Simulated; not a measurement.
**What a change of settings does to a run on ScAg**

Structure from Materials Project entry mp-11237 (possibly hypothetical), not relaxed further. The listed cell was then made from it by scaling, straining or moving an atom.

First run: DFT, PBEsol, all-electron LAPW, scalar-relativistic.

Command: `dft run input.yaml --threads 1 --pin off --max-ram 2048MiB --backend cpu --events-out ev --progress --plain --runs-dir out` The run took about 17 s on 1 thread of a shared machine.

```yaml
crystal:
  lattice:
    - [3.4437594984, 0.0, 0.0]
    - [0.0, 3.4437594984, 0.0]
    - [0.0, 0.0, 3.4437594984]
  atoms:
    - { symbol: Sc, position: [0.5, 0.5, 0.5] }
    - { symbol: Ag, position: [0.0, 0.0, 0.0] }
kpoints:
  mp_grid: { grid: [10, 10, 10] }
scf:
  occupations: { method: fermi_dirac, width: 0.05 }
hamiltonian:
  xc: pbesol
  pseudopotentials: { kind: all_electron, lapw: { basis_error: 0.00025 } }
output:
  forces: true
  stress: true
  eigenvalues: true
```

Result: converged; pressure -4.30 GPa; no gap on the k mesh; 10 SCF iterations.

The input is then changed:

```diff
@@ -12,5 +12,5 @@
   occupations: { method: fermi_dirac, width: 0.05 }
 hamiltonian:
-  xc: pbesol
+  xc: pbe
   pseudopotentials: { kind: all_electron, lapw: { basis_error: 0.00025 } }
 output:
```

(1) Predict the outcome of the changed run.

Answers

(1) It converged; pressure -0.33 GPa; no gap on the k mesh; 10 SCF iterations.
